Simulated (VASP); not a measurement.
Write an ASE script for VASP 6.6.1 that does the following.

| Property | Result |
| --- | --- |
| Task | single point |
| Functional | PBE |
| Potentials or basis | VASP PAW PBE potentials, release 64 (Pr, P) |
| Cutoff | 520 eV |
| k mesh | 8 × 8 × 8 |
| Occupations | gaussian, width 0.02 eV |
| Spin | collinear spin, ferromagnetic start |
| Starting moments | [2.0, 0.0] μB |
| Further INCAR settings | ALGO = Normal; EDIFF = 1.00e-07; NBANDS = 20 |

The structure of PrP lies in PrP.cif:

```cif
data_PrP
_cell_length_a 5.88000000
_cell_length_b 5.88000000
_cell_length_c 5.88000000
_cell_angle_alpha 90.00000000
_cell_angle_beta 90.00000000
_cell_angle_gamma 90.00000000
_space_group_name_H-M_alt 'Fm-3m'
_space_group_name_Hall '-F 4 2 3'
_space_group_IT_number 225
loop_
_space_group_symop_operation_xyz
'x,y,z'
'-x,-y,-z'
'-y,x,z'
'y,-x,-z'
'-x,-y,z'
'x,y,-z'
'y,-x,z'
'-y,x,-z'
'x,-y,-z'
'-x,y,z'
'-y,-x,-z'
'y,x,z'
'-x,y,-z'
'x,-y,z'
'y,x,-z'
'-y,-x,z'
'z,x,y'
'-z,-x,-y'
'z,-y,x'
'-z,y,-x'
'z,-x,-y'
'-z,x,y'
'z,y,-x'
'-z,-y,x'
'-z,x,-y'
'z,-x,y'
'-z,-y,-x'
'z,y,x'
'-z,-x,y'
'z,x,-y'
'-z,y,x'
'z,-y,-x'
'y,z,x'
'-y,-z,-x'
'x,z,-y'
'-x,-z,y'
'-y,z,-x'
'y,-z,x'
'-x,z,y'
'x,-z,-y'
'-y,-z,x'
'y,z,-x'
'-x,-z,-y'
'x,z,y'
'y,-z,-x'
'-y,z,x'
'x,-z,y'
'-x,z,-y'
'x,y+1/2,z+1/2'
'-x,-y+1/2,-z+1/2'
'-y,x+1/2,z+1/2'
'y,-x+1/2,-z+1/2'
'-x,-y+1/2,z+1/2'
'x,y+1/2,-z+1/2'
'y,-x+1/2,z+1/2'
'-y,x+1/2,-z+1/2'
'x,-y+1/2,-z+1/2'
'-x,y+1/2,z+1/2'
'-y,-x+1/2,-z+1/2'
'y,x+1/2,z+1/2'
'-x,y+1/2,-z+1/2'
'x,-y+1/2,z+1/2'
'y,x+1/2,-z+1/2'
'-y,-x+1/2,z+1/2'
'z,x+1/2,y+1/2'
'-z,-x+1/2,-y+1/2'
'z,-y+1/2,x+1/2'
'-z,y+1/2,-x+1/2'
'z,-x+1/2,-y+1/2'
'-z,x+1/2,y+1/2'
'z,y+1/2,-x+1/2'
'-z,-y+1/2,x+1/2'
'-z,x+1/2,-y+1/2'
'z,-x+1/2,y+1/2'
'-z,-y+1/2,-x+1/2'
'z,y+1/2,x+1/2'
'-z,-x+1/2,y+1/2'
'z,x+1/2,-y+1/2'
'-z,y+1/2,x+1/2'
'z,-y+1/2,-x+1/2'
'y,z+1/2,x+1/2'
'-y,-z+1/2,-x+1/2'
'x,z+1/2,-y+1/2'
'-x,-z+1/2,y+1/2'
'-y,z+1/2,-x+1/2'
'y,-z+1/2,x+1/2'
'-x,z+1/2,y+1/2'
'x,-z+1/2,-y+1/2'
'-y,-z+1/2,x+1/2'
'y,z+1/2,-x+1/2'
'-x,-z+1/2,-y+1/2'
'x,z+1/2,y+1/2'
'y,-z+1/2,-x+1/2'
'-y,z+1/2,x+1/2'
'x,-z+1/2,y+1/2'
'-x,z+1/2,-y+1/2'
'x+1/2,y,z+1/2'
'-x+1/2,-y,-z+1/2'
'-y+1/2,x,z+1/2'
'y+1/2,-x,-z+1/2'
'-x+1/2,-y,z+1/2'
'x+1/2,y,-z+1/2'
'y+1/2,-x,z+1/2'
'-y+1/2,x,-z+1/2'
'x+1/2,-y,-z+1/2'
'-x+1/2,y,z+1/2'
'-y+1/2,-x,-z+1/2'
'y+1/2,x,z+1/2'
'-x+1/2,y,-z+1/2'
'x+1/2,-y,z+1/2'
'y+1/2,x,-z+1/2'
'-y+1/2,-x,z+1/2'
'z+1/2,x,y+1/2'
'-z+1/2,-x,-y+1/2'
'z+1/2,-y,x+1/2'
'-z+1/2,y,-x+1/2'
'z+1/2,-x,-y+1/2'
'-z+1/2,x,y+1/2'
'z+1/2,y,-x+1/2'
'-z+1/2,-y,x+1/2'
'-z+1/2,x,-y+1/2'
'z+1/2,-x,y+1/2'
'-z+1/2,-y,-x+1/2'
'z+1/2,y,x+1/2'
'-z+1/2,-x,y+1/2'
'z+1/2,x,-y+1/2'
'-z+1/2,y,x+1/2'
'z+1/2,-y,-x+1/2'
'y+1/2,z,x+1/2'
'-y+1/2,-z,-x+1/2'
'x+1/2,z,-y+1/2'
'-x+1/2,-z,y+1/2'
'-y+1/2,z,-x+1/2'
'y+1/2,-z,x+1/2'
'-x+1/2,z,y+1/2'
'x+1/2,-z,-y+1/2'
'-y+1/2,-z,x+1/2'
'y+1/2,z,-x+1/2'
'-x+1/2,-z,-y+1/2'
'x+1/2,z,y+1/2'
'y+1/2,-z,-x+1/2'
'-y+1/2,z,x+1/2'
'x+1/2,-z,y+1/2'
'-x+1/2,z,-y+1/2'
'x+1/2,y+1/2,z'
'-x+1/2,-y+1/2,-z'
'-y+1/2,x+1/2,z'
'y+1/2,-x+1/2,-z'
'-x+1/2,-y+1/2,z'
'x+1/2,y+1/2,-z'
'y+1/2,-x+1/2,z'
'-y+1/2,x+1/2,-z'
'x+1/2,-y+1/2,-z'
'-x+1/2,y+1/2,z'
'-y+1/2,-x+1/2,-z'
'y+1/2,x+1/2,z'
'-x+1/2,y+1/2,-z'
'x+1/2,-y+1/2,z'
'y+1/2,x+1/2,-z'
'-y+1/2,-x+1/2,z'
'z+1/2,x+1/2,y'
'-z+1/2,-x+1/2,-y'
'z+1/2,-y+1/2,x'
'-z+1/2,y+1/2,-x'
'z+1/2,-x+1/2,-y'
'-z+1/2,x+1/2,y'
'z+1/2,y+1/2,-x'
'-z+1/2,-y+1/2,x'
'-z+1/2,x+1/2,-y'
'z+1/2,-x+1/2,y'
'-z+1/2,-y+1/2,-x'
'z+1/2,y+1/2,x'
'-z+1/2,-x+1/2,y'
'z+1/2,x+1/2,-y'
'-z+1/2,y+1/2,x'
'z+1/2,-y+1/2,-x'
'y+1/2,z+1/2,x'
'-y+1/2,-z+1/2,-x'
'x+1/2,z+1/2,-y'
'-x+1/2,-z+1/2,y'
'-y+1/2,z+1/2,-x'
'y+1/2,-z+1/2,x'
'-x+1/2,z+1/2,y'
'x+1/2,-z+1/2,-y'
'-y+1/2,-z+1/2,x'
'y+1/2,z+1/2,-x'
'-x+1/2,-z+1/2,-y'
'x+1/2,z+1/2,y'
'y+1/2,-z+1/2,-x'
'-y+1/2,z+1/2,x'
'x+1/2,-z+1/2,y'
'-x+1/2,z+1/2,-y'
loop_
_atom_site_label
_atom_site_type_symbol
_atom_site_symmetry_multiplicity
_atom_site_Wyckoff_symbol
_atom_site_fract_x
_atom_site_fract_y
_atom_site_fract_z
_atom_site_occupancy
Pr1 Pr 4 b 0.5000000000 0.0000000000 0.0000000000 1
P1 P 4 a 0.0000000000 0.0000000000 0.0000000000 1
```

These files were run (other wordings do the same):

run.py

```python
from ase.calculators.vasp import Vasp
from ase.dft.bandgap import bandgap
from ase.io import read

atoms = read('PrP.cif', primitive_cell=True, subtrans_included=False)
atoms.set_initial_magnetic_moments([2.0, 0.0])
calc = Vasp(
    directory='calc',
    xc='lda',
    pp='PBE',
    setups={'base': 'minimal'},
    prec='Accurate',
    encut=520,
    ediff=1e-07,
    ismear=0,
    sigma=0.02,
    lreal=False,
    lasph=True,
    nelm=100,
    algo='Normal',
    isif=2,
    lwave=False,
    lcharg=False,
    ispin=2,
    lorbit=11,
    lmaxmix=6,
    kpts=[8, 8, 8],
    gamma=True,
    nbands=20,
)
atoms.calc = calc

print('energy (eV):', atoms.get_potential_energy())
print('free energy (eV):', atoms.get_potential_energy(force_consistent=True))
print('forces (eV/A):')
print(atoms.get_forces())
print('stress (eV/A^3, Voigt):', atoms.get_stress())
print('Fermi level (eV):', calc.get_fermi_level())
print('moment (muB):', atoms.get_magnetic_moment())
print('site moments (muB):', atoms.get_magnetic_moments())
gap, top, bottom = bandgap(calc)
print('band gap (eV):', gap, 'from (spin, k, band)', top, 'to', bottom)
```

Potentials or basis: VASP PAW PBE potentials, release 64 (Pr, P).

The run is started by

```sh
$ python run.py
```

It gave:

| Quantity | Value |
| --- | --- |
| Pressure | -0.9 GPa |
| Band gap on the k mesh | none (metal or under the smearing width) |
| Net moment | 1.96 μB per cell |
| Site moments | Pr +1.85; P -0.07 μB |
| Valence electrons inside the program's atomic spheres | Pr 9.90; P 2.55 |

Caveat: ASE's xc='lda' writes no GGA tag, so the PBE potentials set the functional and the run is PBE; the magnetic or orbital state may not be the lowest; spin-orbit coupling is left out, which moves the levels of the heavy elements; without U or exact exchange the f levels are misplaced, which can shift volumes.

It took 4.1 min on 1 thread of Intel(R) Xeon(R) Platinum 8175M CPU @ 2.50GHz (Skylake/Cascade Lake) (shared host), peak memory 0.23 GiB.
